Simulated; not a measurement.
This session for a scan of one input key of TiSe2, space group P-3m1 with the DFT code, driven from Python holds a mistake.

The cells in order, each with its output:

```python
import warnings

import dft as az
from tabulate import tabulate
```

```python
warnings.simplefilter("ignore", az.DeckWarning)
```

```python
cell = (
    az.Lattice.of([3.536, 0.0, 0.0], [-1.768, 3.062266, 0.0], [0.0, 0.0, 6.004])
    .atom("Ti", [0.0, 0.0, 0.0])
    .atom("Se", [1 / 3, 2 / 3, 0.2552])
    .atom("Se", [2 / 3, 1 / 3, 0.7448])
)
```

```python
[site.symbol for site in cell.resolved().sites]
```

    ['Ti', 'Se', 'Se']

```python
setup = (
    cell.calculation()
    .accuracy("medium")
    .functional("PBE")
    .kpoints(7, 7, 4, center="monkhorst-pack")
    .basis(260, density_ratio=6)
    .occupations("fixed")
    .band_table()
)
typed = setup.input()
rows = []
for value in [2, 5, 10]:
    edited = typed.set(az.key.scf.mixing.ndim, value)
    report = az.Session.from_dict(edited).plan().execute().report
    rows.append((value, report["free_energy_ev"], report["n_iterations"], len(report["eigenvalues_ev"][0]) if "eigenvalues_ev" in report else 0))
print(tabulate(rows, headers=["history", "F eV", "iterations", "bands listed"], floatfmt=".4f", tablefmt="pipe"))
```

    RunWarning: iter 1: σ=0 fill of 22 bands saw a band overlap (occupied 10.0988 eV > unoccupied 9.6721 eV) — on an unconverged iterate often a transient of an unconverged empty band; one that stands at the close is told there (band_overlap_at_count); if the run fails to converge, the spectrum is likely genuinely [...]
    RunWarning: the bands overlap at the fill by count (22 filled at each k-point of a channel): the highest filled level, 10.042579 eV at k-index 0, stands 0.5609 eV over the lowest empty one, 9.481682 eV at k-index 11, so that a fill of the lowest levels lies lower and no gap is reported. A metal, or a carrier in a [...]
    |   history |        F eV |   iterations |   bands listed |
    |----------:|------------:|-------------:|---------------:|
    |         2 | -13439.9362 |           12 |             27 |
    |         5 | -13439.9362 |            9 |             27 |
    |        10 | -13439.9362 |            9 |             27 |

The session ran to its end, but the result can't be trusted. Why?

The fault: fixed occupations, though the bands overlap at this level of theory. Mended:

```diff
--- before
+++ after
@@
     .basis(260, density_ratio=6)
-    .occupations("fixed")
+    .occupations("fermi_dirac", width=0.05)
     .band_table()
```

The cells in order, each with its output:

(earlier cells as before)

```python
setup = (
    cell.calculation()
    .accuracy("medium")
    .functional("PBE")
    .kpoints(7, 7, 4, center="monkhorst-pack")
    .basis(260, density_ratio=6)
    .occupations("fermi_dirac", width=0.05)
    .band_table()
)
typed = setup.input()
rows = []
for value in [2, 5, 10]:
    edited = typed.set(az.key.scf.mixing.ndim, value)
    report = az.Session.from_dict(edited).plan().execute().report
    rows.append((value, report["free_energy_ev"], report["n_iterations"], len(report["eigenvalues_ev"][0]) if "eigenvalues_ev" in report else 0))
print(tabulate(rows, headers=["history", "F eV", "iterations", "bands listed"], floatfmt=".4f", tablefmt="pipe"))
```

    |   history |        F eV |   iterations |   bands listed |
    |----------:|------------:|-------------:|---------------:|
    |         2 | -13439.9768 |           10 |             27 |
    |         5 | -13439.9768 |            8 |             27 |
    |        10 | -13439.9768 |            8 |             27 |

Reading the output:
- These settings explore the input space; cutoff and mesh may be short of convergence.
- The cutoff lies under the one recommended for these potentials.
- For a metal this k-point mesh is coarse: on a finer one energies can move by several to tens of meV an atom and pressures by half a GPa or more, differences at one mesh by less.
- The starting cell is as deposited in a crystallographic database; the results hold for this polymorph, which needn't be the stable one.
- The script silences the warnings on its input, which a real study should read.
- Wall time of the script: 4.4 s on 1 thread of Arm Neoverse V1, on a shared host, peak memory 0.37 GiB.

(Lines on the test bed's own set-up are left out of the output.)
